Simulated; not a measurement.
# Ga2Pt: squeezing one contact

One table from this session's results is given with a row withheld; the runs are named, their logs left out.

Computed with an electronic-structure code (DFT, LDA, PAW with the program's default frozen-core files, scalar-relativistic, unless a step's input says otherwise).

1 further run of the same task is left out (it didn't finish).

### The structure to begin with

The structure is cubic, space group Fm-3m (No. 225). The conventional cell has a = 5.936 Å, b = 5.936 Å, c = 5.936 Å, α = 90.00°, β = 90.00°, γ = 90.00°. Around Ga (site symmetry -43m) lie 4 Pt at 2.57 Å. Pt (site symmetry m-3m) has 8 Ga at 2.57 Å as nearest neighbours.

As a file:

```
Ga Pt
1.0
     0.00000    2.96792    2.96792
     2.96792    0.00000    2.96792
     2.96792    2.96792    0.00000
Ga Pt
2 1
Cartesian
  4.4519 4.4519 4.4519
  1.4840 1.4840 1.4840
  0.0000 0.0000 0.0000
```

Atoms are numbered in the order of the input: Ga1, Ga2, Pt3.

Set-up of the first run:

The input, input.yaml:

```yaml
crystal:
  lattice:
    - [0.0, 2.9679178796, 2.9679178796]
    - [2.9679178796, 0.0, 2.9679178796]
    - [2.9679178796, 2.9679178796, 0.0]
  atoms:
    - { symbol: Ga, position: [0.75, 0.75, 0.75] }
    - { symbol: Ga, position: [0.25, 0.25, 0.25] }
    - { symbol: Pt, position: [0.0, 0.0, 0.0] }
kpoints:
  mp_grid: { grid: [9, 9, 9] }
scf:
  occupations: { method: fermi_dirac, width: 0.05 }
hamiltonian:
  xc: lda
  pseudopotentials: { kind: paw }
output:
  forces: true
  stress: true
  eigenvalues: true
  efg: { contact_densities: true }
  populations: true
```

Command:

```
> dft run input.yaml --threads 1 --pin off --max-ram 3072MiB --backend cpu --events-out ev --progress --plain --runs-dir out
```

Steps of the session up to this table: Shortest bond scaled by 1, PAW; Shortest bond scaled by 1.1, PAW; Shortest bond scaled by 0.94, PAW; Shortest bond scaled by 0.82, PAW; Shortest bond scaled by 0.64, PAW; Shortest bond scaled by 0.64, PAW (cutoff 800 eV).

One table of the session follows, with a row left open; its other results are not shown here.

| method | length (Å) | F from the given length (eV/cell) | force along the bond (eV/Å) | pressure (GPa) | largest force (eV/Å) |
| --- | --- | --- | --- | --- | --- |
| PAW | 1.645 | ? | ? | ? | ? |
| PAW | 2.108 | 1.071 | 6.556 | 7.80 | 6.588 |
| PAW | 2.416 | 0.073 | 1.048 | -3.44 | 1.091 |
| PAW | 2.570 | 0.000 | 0.000 | -4.46 | 0.000 |
| PAW | 2.827 | 0.127 | -0.874 | -2.47 | 1.112 |
| PAW (cutoff 800 eV) | 1.645 | – | 49.200 | 82.79 | 49.321 |

**Question.** Estimate the row for PAW, 1.645.

**Answer.** F from the given length (eV/cell): 11.092; force along the bond (eV/Å): 49.429; pressure (GPa): 83.18; largest force (eV/Å): 49.550.

Caveats from the session: Warnings in the runs' records: gradients without spin orbit.

Timing: 6 timed runs behind this (inputs of 3 atoms) took 2.9 to 18 s of wall time each (median 7.6 s), on one thread of AMD EPYC 9R14 (Zen 4). The hosts were shared, and the program was a development build.
